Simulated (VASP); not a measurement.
Input of a VASP 6.6.1 run:

The input POSCAR:

```
TiS
1.0
    3.2671707815      0.0000000000      0.0000000000
   -1.6335853908      2.8294528953      0.0000000000
    0.0000000000      0.0000000000      3.2170621100
Ti S
1 1
Direct
    0.6666666667      0.3333333333      0.0000000000
    0.0000000000      0.0000000000      0.5000000000
```

Contents of INCAR.step1:

```
  ALGO = Normal
  EDIFF = 1E-4
  ENCUT = 520
  GGA = PE
  ISMEAR = -1
  LASPH = True
  LCHARG = False
  LDAU = True
  LDAUJ = 0 0
  LDAUL = 2 -1
  LDAUTYPE = 2
  LDAUU = 2 0
  LMAXMIX = 4
  LREAL = False
  LWAVE = True
  NBANDS = 16
  NELM = 150
  PREC = Accurate
  SIGMA = 0.1
```

INCAR.step2

```
  ALGO = Normal
  EDIFF = 1E-7
  ENCUT = 520
  ISIF = 2
  ISMEAR = -1
  ISTART = 1
  IVDW = 12
  LASPH = True
  LCHARG = True
  LDAU = True
  LDAUJ = 0 0
  LDAUL = 2 -1
  LDAUPRINT = 1
  LDAUTYPE = 2
  LDAUU = 2 0
  LELF = True
  LMAXMIX = 4
  LMIXTAU = True
  LREAL = False
  LVHAR = True
  LWAVE = False
  METAGGA = R2SCAN
  NBANDS = 16
  NELM = 150
  PREC = Accurate
  SIGMA = 0.1
  VDW_A1 = 0.49484001
  VDW_A2 = 5.73083694
  VDW_S6 = 1.0
  VDW_S8 = 0.78981345
```

Contents of KPOINTS:

```
k-points
0
Gamma
  9 9 8
```

Potentials or basis: VASP PAW PBE potentials, release 64 (Ti_sv, S).

The run is started by

```bash
$ cat potpaw_PBE.64/Ti_sv/POTCAR potpaw_PBE.64/S/POTCAR > POTCAR
$ cp INCAR.step1 INCAR
$ mpirun -np 1 vasp_std > vasp.out
$ cp INCAR.step2 INCAR
$ mpirun -np 1 vasp_std > vasp.out
```

Task: Estimate the dispersion energy per atom.

Result: -0.258 eV.

Task: What does it give for the pressure?

Result: 0.6 GPa.

Task: Estimate the band gap on the k mesh.

Result: None (metal or under the smearing width).

Eigenvalues of the final occupation matrices:
| site | spin | trace | eigenvalues |
| --- | --- | --- | --- |
| site 1 d | 1 | 0.95 | 0.14 0.14 0.21 0.21 0.24 |
| site 1 d | 2 | 0.95 | 0.14 0.14 0.21 0.21 0.24 |

Caveat: the PAW data sets were made with another functional, which shifts forces and pressure a little; U without spin polarisation on a metal has little footing; pairwise dispersion overbinds metals, which lowers pressure and volume.

Run time: the r2SCAN+D3(BJ)+U single point behind this (2 atoms in its input) took 54 s of wall time on one MPI rank of Intel Xeon Platinum 8488C (Sapphire Rapids). The host was shared with other jobs, which can slow a run.
